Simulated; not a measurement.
# In (Im-3m): further runs, part 2 of 2

## Step 6: Band structure, revPBE

The input, input.yaml:

```yaml
crystal:
  lattice:
    - [-1.88252524, 1.88252524, 1.88252524]
    - [1.88252524, -1.88252524, 1.88252524]
    - [1.88252524, 1.88252524, -1.88252524]
  atoms:
    - { symbol: In, position: [0.0, 0.0, 0.0] }
hamiltonian:
  xc: revpbe
  pseudopotentials: { kind: paw }
kpoints:
  mp_grid: { grid: [10, 10, 10] }
  band_path:
    path:
      - [[0.0, 0.0, 0.0], [0.5, -0.5, 0.5], [0.0, 0.0, 0.5], [0.0, 0.0, 0.0], [0.25, 0.25, 0.25], [0.5, -0.5, 0.5]]
      - [[0.25, 0.25, 0.25], [0.0, 0.0, 0.5]]
    npoints: 14
scf:
  occupations: { method: fermi_dirac, width: 0.05 }
  n_extra_bands: 6
output:
  forces: true
  stress: true
  eigenvalues: true
  fatbands: false
```

Potentials or basis: built-in PAW.

On the command line:

```sh
$ dft run input.yaml --threads 2 --pin off --max-ram 5632MiB --backend cpu --events-out ev --progress --plain --runs-dir out
```

Standard output:

```text
Warning: RAYON_NUM_THREADS=2 ignored (pool sized by the plan → 2); use --threads N
scf.n_extra_bands = 6 over 7 filled bands (N_el = 13.0): the run solves 13 bands
Engine: dft, aarch64-unknown-linux-gnu
Pseudopotentials: kind: paw
Pseudopotential: In, paw, valence charge 13, recommended cutoff 420 eV (normal), In.paw
Functional definition: revPBE
  parameter kappa = 1.245
  parameter beta = 0.06672455060314922
  exchange = pbe_x(kappa = kappa, mu = beta*pi^2/3)
  correlation = pbe_c(beta = beta)
Crystal: 1 atoms, lattice volume = 26.686 Å³
Basis set: ecut = 420 eV, 531 PW (Γ), exchange–correlation on 48×48×48 points (8 copies of the dense FFT grid, shifted against one another)
Bands: 13, of which v1, the nominal top of the filled ones, is band 7 counted from 1 (6 counted from 0)
Symmetry: 48 space group operations
Space group: Im-3m (ITA 229), of the structure as read, at distance tolerance 3.0e-5 Å
k-points: 47 of 1000
Non-local potential: In, projectors of the file, l = 0: 2, l = 1: 2, l = 2: 2, l = 3: 2
PAW form: soft (Blöchl's): semilocal exchange-correlation on the pseudo side does not see the compensation charge
PAW frozen core: In, regenerated for the run's functional, and the local potential with it (the file was generated under x = pbe(κ = 0.804, μ = 0.2195149727645171), c = pbe(β = 0.06672455060314922))
PAW one-centre angular grid: In, 590 points (default); XC on 64 Gauss nodes
Initial density: superposition of atomic densities (neutral atoms: chi_scale 0, normalization atom), corrected by the library's trained network
Initial wavefunctions: pseudopotential atomic-orbital guess
Functional: x = revpbe(κ = 1.245, μ = 0.2195149727645171), c = pbe(β = 0.06672455060314922)
SCF iter   1: F=—  HF=-5603.825154 eV  |F-HF|=—  |Δ(HF+E_count)|=         —  Δρ=2.67e-3  dr2=9.25e-4  ethr=1.77e-3  ⟨swp⟩=5.5  Hψ=3548  notcnv=0  defer=16
preconditioner: auto → none  [insulator: Δε(μ)=0.255 eV  Ē_g=22.345 eV  σ=0.050 eV  W_gap=0.51  n_scr=12 (ndim 8)  ℏωp=25.9 eV  f_vac=0.000  D(μ)=0.77/eV (n_scr^D=0)  ε∞_Penn≈2.3]
SCF iter   2: F=—  HF=-5603.824708 eV  |F-HF|=—  |Δ(HF+E_count)|=   4.46e-4  Δρ=7.52e-4  dr2=9.72e-5  ethr=7.11e-6  ⟨swp⟩=2.0  Hψ=1229  notcnv=0  defer=18
SCF iter   3: F=—  HF=-5603.824751 eV  |F-HF|=—  |Δ(HF+E_count)|=   4.23e-5  Δρ=3.72e-4  dr2=1.84e-5  ethr=7.47e-7  ⟨swp⟩=2.0  Hψ=822  notcnv=0  defer=18
iter 4 did not close the SCF: its close was put off for the readings that it lacked (scf_convergence_deferred on its scf_iter line)
SCF iter   4: F=-5603.824757 eV  HF=-5603.824757 eV  |F-HF|=3.48e-8  |Δ(HF+E_count)|=   6.01e-6  Δρ=1.92e-5  dr2=6.42e-8  ethr=1.41e-7  ⟨swp⟩=2.7  Hψ=819  notcnv=0  defer=18
iter 5 did not close the SCF: its close was put off for the readings that it lacked (scf_convergence_deferred on its scf_iter line)
SCF iter   5: F=-5603.824757 eV  HF=-5603.824757 eV  |F-HF|=2.24e-9  |Δ(HF+E_count)|=   1.06e-8  Δρ=3.13e-6  dr2=7.68e-10  ethr=4.94e-10  ⟨swp⟩=2.1  Hψ=838  notcnv=0  defer=18
SCF iter   6: F=-5603.824757 eV  HF=-5603.824757 eV  |F-HF|=1.18e-11  |Δ(HF+E_count)|=   1.65e-9  Δρ=2.18e-7  dr2=8.40e-12  ethr=5.91e-12  ⟨swp⟩=5.0  Hψ=2433  notcnv=0
SCF 1 converged in 6 iterations: F = -5603.824757 eV  dr2 = 8.40e-12
NSCF: frozen V_eff on 86 k-points
SCF converged after 6 iterations
Free energy (F): -5603.824757 eV
Harris-Foulkes:  -5603.824757 eV  (|F-HF|=1.18e-11)
Internal energy: -5603.819238 eV  (E = F + TS)
E sigma→0 (E₀):  -5603.821997 eV
Entropy (-TS):   -0.005519 eV (-5.519 meV/atom)
Fermi energy:    10.026192 eV
--- Per-component energies (eV) ---
  E_band       = -25.862639
  E_kinetic    = 241.057145
  E_local      = -1086.595738  (includes V_loc(G=0)·N_el)
  E_nonlocal   = 365.862732
  E_hartree    = 426.089030
  E_xc         = -216.262915
  E_vxc        = -99.551097  (∫ρ·V_xc dr)
  E_paw        = -4157.908712  (= ΣΔE_a)
  E_vpaw       = -298.813882  (= ΣTr[D̂ρ^β])
  E_aug_tail   = 0.000026  (compensation charges beyond the density's cutoff)
  E_ewald      = -1176.109129
  E_core_change = 0.048322  (= ΣΔE_core)
  E_smearing   = -0.005519  (= −TS)
  E_closure    = -0.000000  (closes the sum)
  Σ components = -5603.824757   (vs F -5603.824757, Δ=0.00e0)
--- Forces (eV/Å), atoms counted from 1 ---
  atom   1  In    -0.00000000     0.00000000     0.00000000
  max |Σ_I F_I| component: 2.59e-31 eV/Å
--- Stress (GPa, compression-positive) ---
        2.684214      -0.000000       0.000000
       -0.000000       2.684214      -0.000000
       -0.000000       0.000000       2.684214
  P = ⅓ Tr σ = 2.6842 GPa (26.842 kbar)
--- Band table (eV; the first three rows and the last of 47) ---
  k-point 0: bands = ["-4.6239", "-4.6239", "-4.6239", "-4.3614", "-4.3614", "0.6860", "21.0357", "21.0357", "21.0357", "22.9828", "22.9828", "22.9828", "24.9424"]
  k-point 1: bands = ["-4.6341", "-4.6147", "-4.5850", "-4.3720", "-4.3619", "0.9145", "18.9336", "20.0478", "20.4935", "21.9535", "22.2565", "22.8557", "25.4467"]
  k-point 2: bands = ["-4.6605", "-4.6015", "-4.4814", "-4.3927", "-4.3627", "1.6081", "15.4596", "18.4592", "19.3171", "21.1237", "21.3073", "23.4124", "25.9305"]
  k-point 46: bands = ["-4.7240", "-4.7240", "-4.2379", "-4.2379", "-4.2379", "11.0327", "11.3571", "11.3571", "11.3571", "15.2821", "15.2821", "29.4905", "32.7692"]
```

It took 1.2 s on 2 threads of Arm Neoverse V1, shared host; peak memory 0.27 GiB.

What came out:

| Property | Result |
| --- | --- |
| Free energy | -5603.8248 eV |
| Pressure | 2.7 GPa |
| Band gap on the k mesh | none (metal or under the smearing width) |

Levels at the corners of the path, in eV from the Fermi level:
| point | band 2 | band 3 | band 4 | band 5 | band 6 | band 7 | band 8 | band 9 | band 10 | band 11 |
| --- | --- | --- | --- | --- | --- | --- | --- | --- | --- | --- |
| Γ | -14.65 | -14.65 | -14.39 | -14.39 | -9.34 | 11.01 | 11.01 | 11.01 | 12.96 | 12.96 |
| H | -14.75 | -14.26 | -14.26 | -14.26 | 1.01 | 1.33 | 1.33 | 1.33 | 5.26 | 5.26 |
| N | -14.68 | -14.40 | -14.39 | -14.22 | -3.84 | -3.06 | 5.92 | 7.33 | 10.02 | 10.07 |
| Γ | -14.65 | -14.65 | -14.39 | -14.39 | -9.34 | 11.01 | 11.01 | 11.01 | 12.96 | 12.96 |
| P | -14.56 | -14.56 | -14.39 | -14.39 | -2.24 | 0.18 | 0.18 | 0.18 | 19.77 | 19.77 |
| H | -14.75 | -14.26 | -14.26 | -14.26 | 1.01 | 1.33 | 1.33 | 1.33 | 5.26 | 5.26 |
| P | -14.56 | -14.56 | -14.39 | -14.39 | -2.24 | 0.18 | 0.18 | 0.18 | 19.77 | 19.77 |
| N | -14.68 | -14.40 | -14.39 | -14.22 | -3.84 | -3.06 | 5.92 | 7.33 | 10.02 | 10.07 |

Caveat: spin-orbit coupling is left out, which moves the levels of the heavy elements; the PAW data sets come from PBE, with cores solved anew for the run's functional, which leaves a small shift of forces and pressure.

## Step 7: Summary

| level | spin | k mesh | gap on the mesh (eV) | pressure (GPa) |
| --- | --- | --- | --- | --- |
| LDA | SOC, no magnetisation | 7 × 7 × 7 | none | -3.0 |
| PBEsol | off | 10 × 10 × 10 | none | -1.3 |
| PBEsol | SOC, no magnetisation | 7 × 7 × 7 | none | -1.4 |
| RPBE | off | 10 × 10 × 10 | none | 3.1 |
| revPBE | off | 10 × 10 × 10 | none | 2.7 |

Alike in all rows: task band structure; potentials or basis built-in PAW; cell as given; cutoff (eV) 420; smearing fermi-dirac 0.05 eV.

Every run on the cell as given and a fine mesh finds a metal. The pressure there spans -3.0 GPa (LDA) to 3.1 GPa (RPBE); a positive pressure means that this level wants a larger cell, a negative one a smaller.

Caveats: the PAW data sets come from PBE, with cores solved anew for the run's functional, which leaves a small shift of forces and pressure; spin-orbit coupling is left out, which moves the levels of the heavy elements (some runs).

Total energies depend on the potentials used, so only differences within one code and one set of settings carry meaning.
